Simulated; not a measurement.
## Hf2AlSi: what symmetry allows forces and stress to be

```yaml
crystal:
  lattice:
    - [3.97987, 0.00000, 0.00000]
    - [0.00000, 1.93881, 5.16239]
    - [0.00000, -1.93881, 5.16239]
  atoms:
    - { symbol: Hf, position: [0.50000, 0.13699, 0.13699] }
    - { symbol: Hf, position: [0.00000, 0.87857, 0.87857] }
    - { symbol: Al, position: [0.50000, 0.40949, 0.40949] }
    - { symbol: Si, position: [0.00000, 0.57494, 0.57494] }
```

Method: DFT PBE, scalar-relativistic, plane waves, PAW.

Cutoff 420 eV; k points 12×12×12 on the computed 4-atom cell (Γ-centred); Gaussian smearing, width 0.10 eV; no spin polarisation.

This distorted cell has space group Amm2, with 4 operations.

Task: Without a calculation: in which directions can each atom feel a force?

Result: A force must be left unchanged by every operation that keeps its atom in place, so it lies in the space that those operations leave fixed. Atoms that the group maps onto each other feel forces of one size.
| atom | site symmetry | operations at the site | equivalent to atom | allowed force (Cartesian) |
| --- | --- | --- | --- | --- |
| Hf1 | mm2 | 4 | 1 | along (0.00, 0.00, 1.00) |
| Hf2 | mm2 | 4 | 2 | along (0.00, 0.00, 1.00) |
| Al3 | mm2 | 4 | 3 | along (0.00, 0.00, 1.00) |
| Si4 | mm2 | 4 | 4 | along (0.00, 0.00, 1.00) |

That leaves 4 independent force components of 12, tied by 1 condition that the forces sum to zero, so 3 remain. A relaxation in this cell that keeps the symmetry moves the atoms in these directions alone.

Task: And the stress tensor?

Result: It must be invariant under the point group, which leaves 3 independent components: yz, xz, xy vanish.

Task: Do the computed values obey this?

Result: Yes. Forces (eV/Å):
```
Hf1  0.000  0.000  0.166
Hf2  0.000  0.000 -1.541
Al3  0.000  0.000  0.520
Si4  0.000  0.000  0.856
```

Stress (GPa, compression positive, xx yy zz yz xz xy): -8.86 -4.63 -8.34 0.00 0.00 0.00. The program imposes the same operations on density, forces and stress, so this confirms the analysis and is no independent test of the calculation.

Spin–orbit coupling is left out, which can shift energies with elements as heavy as these.

The PBE single point behind this (4 atoms in its input) took 1.9 min of wall time on one thread (processor not recorded). The program was a development build.
